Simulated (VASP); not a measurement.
Runs of VASP 6.6.1 on YbAl3. Symmetry: Pm-3m, No. 221, cubic system. Conventional cell: a = 4.292 Å, b = 4.292 Å, c = 4.292 Å, α = 90.00°, β = 90.00°, γ = 90.00°. Yb (site symmetry m-3m) has 12 Al at 3.03 Å as nearest neighbours. Al (site symmetry 4/mmm) is surrounded by 4 Yb at 3.03 Å and 8 Al at 3.03 Å. The cell comes from a database or a generator and needn't be the stable form of this composition.

```tsv
task	level	cell	cutoff (eV)	smearing	gap on the mesh (eV)	pressure (GPa)	moment (μB)	relaxed volume (Å³/atom)
band structure	SCAN	as given	520	fermi-dirac 0.05 eV	-	(b)	0.00	-
relaxation of cell and atoms	PBEsol+D4	relaxed	600	fermi-dirac 0.05 eV	none	0.0	0.00	17.87
band structure	rSCAN	as given	520	fermi-dirac 0.05 eV	-	-4.2	0.00	-
band structure	r2SCAN	as given	520	fermi-dirac 0.05 eV	-	-4.8	(a)	-
relaxation of cell and atoms	RPBE+D3	relaxed	600	fermi-dirac 0.05 eV	none	0.0	0.00	18.79
single point	PBE	as given	520	gaussian 0.026 eV	none	-2.8	0.00	-
```

Alike in all rows: potentials or basis VASP PAW PBE potentials, release 64 (Yb, Al); spin collinear, ferromagnetic start; k mesh 6 × 6 × 6.

Fill in the values left out.

(a) 0.01; (b) -4.9.

Caveats: spin-orbit coupling is left out, which moves the levels of the heavy elements; without U or exact exchange the f levels are misplaced, which can close gaps and shift moments and volumes; the PAW data sets were made with another functional, which shifts forces and pressure a little (some runs); pairwise dispersion overbinds metals, which lowers pressure and volume (some runs).

A k mesh can miss the band edges, and the runs leave out spin-orbit coupling on Yb.

A gap of «none» marks a metal or a gap under the smearing width.

Wall time of the runs with 4 atoms in the input: PBE single point, 65 s; PBEsol+D4 cell relaxation, 4.7 min; r2SCAN band structure, 6.3 min; rSCAN band structure, 6.7 min; RPBE+D3 cell relaxation, 7 min; SCAN band structure, 9 min. They ran on one MPI rank of Intel Xeon 6975P-C (Granite Rapids). Launch command: `mpirun -np 1 vasp_std > vasp.out`. This isn't a like-for-like benchmark. The hosts were shared, so the times are rough.
